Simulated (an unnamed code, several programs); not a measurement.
LiTaF₆ (R-3) from a database of computed structures, relaxed with r2SCAN in the unnamed code (plane waves, PAW): it is trigonal, R-3 (No. 148); conventional cell a = 5.203 Å, c = 13.618 Å, 13.30 Å³ an atom. Around Li lie 6 F at 2.01 Å; around Ta lie 6 F at 1.91 Å; around F lie 1 Ta at 1.91 Å and 1 Li at 2.01 Å. The cell was then scaled with its shape and fractional coordinates held, which makes it stiffer than a relaxed compression. No spin polarisation and no zero-point or thermal motion.

```
V (Å³/atom)  E (meV/atom)
     12.503         21.94
     13.301          0.00
     13.700          4.63
     14.099         17.63
```

(1) Pass a cubic E = c₀ + c₁u + c₂u² + c₃u³, with u = V − 13.401 Å³, through these points.

(2) Where is the minimum, and what bulk modulus follows?

(3) Predict the energy and the pressure at the withheld volume, 12.902 Å³.

Results:

(1) c₀ = 0.29, c₁ = +5.937, c₂ = 29.871, c₃ = -3.9947 (meV and Å³).

(2) dE/du = 0 at u = -0.097, so V₀ = 13.30 Å³. B = V₀ d²E/dV² = 13.30 × (2c₂ + 6c₃u) = 13.30 × 62.078 = 826 meV/Å³, and 1 meV/Å³ is 0.16022 GPa: 132 GPa. A third-order Birch-Murnaghan fit to all five points gives 13.30 Å³ and 131 GPa.

(3) With u = -0.499: E ≈ 5.26 meV and P = −dE/dV ≈ +4.30 GPa. The run gives 5.19 meV and, from its stress, +4.28 GPa.

Timing: 5 of the runs behind this (r2SCAN single point; inputs of 8 atoms) needed 9.7 to 10 s of wall time each (median 9.8 s), on 2 threads of Arm Neoverse V1. Launch command: `dft run input.yaml --threads 2 --pin off --max-ram 3686MiB --backend cpu --events-out ev --progress --plain --runs-dir out`. The hosts were shared, so the times are rough. The unnamed code was a development build.
